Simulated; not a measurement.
Set up this calculation, as the native input.

```yaml
Task: band structure
Functional: PBE
Potentials_or_basis: built-in PAW polarizable
Cutoff: "420 eV (not typed: the program's choice for these potentials)"
k_mesh: 5 × 5 × 5
Occupations: fermi-dirac, width 0.05 eV
Spin: no spin polarisation
Path: "[[\"G\", \"Y\", \"H\", \"C\", \"E\", \"M1\", \"A\", \"X\", \"H1\"], [\"M\", \"D\", \"Z\"], [\"Y\", \"D\"]]"
Points_for_each_segment_of_the_path: 10
```

ZrO2:

```
Zr O
1.0
     5.14870    0.00000    0.00000
     0.00000    5.20230    0.00000
    -0.84776    0.00000    5.25516
Zr O
4 8
Cartesian
  0.8210 2.3946 3.7259
  3.0560 4.9958 4.1568
  3.4799 2.8077 1.5293
  1.2449 0.2065 1.0983
  -0.3601 0.8766 4.4474
  4.2372 3.4777 3.4353
  4.6611 4.3257 0.8077
  0.0637 1.7246 1.8199
  1.4816 3.8710 5.1459
  2.3954 1.2699 2.7369
  2.8193 1.3313 0.1093
  1.9055 3.9324 2.5183
```

The input as run:

input.yaml

```yaml
crystal:
  lattice:
    - [5.1487, 0.0, 0.0]
    - [0.0, 5.2023, 0.0]
    - [-0.8477618041, 0.0, 5.2551587544]
  atoms:
    - { symbol: Zr, position: [0.2762, 0.4603, 0.709] }
    - { symbol: Zr, position: [0.7238, 0.9603, 0.791] }
    - { symbol: Zr, position: [0.7238, 0.5397, 0.291] }
    - { symbol: Zr, position: [0.2762, 0.0397, 0.209] }
    - { symbol: O, position: [0.0694, 0.1685, 0.8463] }
    - { symbol: O, position: [0.9306, 0.6685, 0.6537] }
    - { symbol: O, position: [0.9306, 0.8315, 0.1537] }
    - { symbol: O, position: [0.0694, 0.3315, 0.3463] }
    - { symbol: O, position: [0.449, 0.7441, 0.9792] }
    - { symbol: O, position: [0.551, 0.2441, 0.5208] }
    - { symbol: O, position: [0.551, 0.2559, 0.0208] }
    - { symbol: O, position: [0.449, 0.7559, 0.4792] }
hamiltonian:
  xc: pbe
  pseudopotentials: { kind: paw, partial_waves: polarizable }
kpoints:
  mp_grid: { grid: [5, 5, 5] }
  band_path:
    path:
      - [[0.0, 0.0, 0.0], [0.0, 0.0, 0.5], [-0.433986103, 0.0, 0.5714582014], [-0.5, 0.0, 0.5], [-0.5, 0.5, 0.5], [-0.566013897, 0.5, 0.4285417986], [-0.5, 0.5, 0.0], [-0.5, 0.0, 0.0], [-0.566013897, 0.0, 0.4285417986]]
      - [[-0.433986103, 0.5, 0.5714582014], [0.0, 0.5, 0.5], [0.0, 0.5, 0.0]]
      - [[0.0, 0.0, 0.5], [0.0, 0.5, 0.5]]
    npoints: 10
scf:
  occupations: { method: fermi_dirac, width: 0.05 }
  n_extra_bands: 30
output:
  forces: true
  stress: true
  eigenvalues: true
  fatbands: false
  write_density: true
  write_potential: true
  elf: true
  volumetric_format: npy
```

Potentials or basis: built-in PAW polarizable.

Launch:

```console
$ dft run input.yaml --threads 2 --pin off --max-ram 5120MiB --backend cpu --events-out ev --progress --plain --runs-dir out
```

Results of the run:

The pressure is 4.9 GPa. The largest force is 0.139 eV/Å and the band gap on the k mesh is 3.69 eV, indirect (least direct gap 3.75 eV). The band gap along the path is 3.67 eV, indirect (least direct gap 3.72 eV).

Caveat: the pressure holds a Pulay correction of +0.7 GPa for the finite cutoff.

Run time: 32 s on 2 threads of Arm Neoverse V2, with other jobs on the host, peak memory 0.95 GiB.
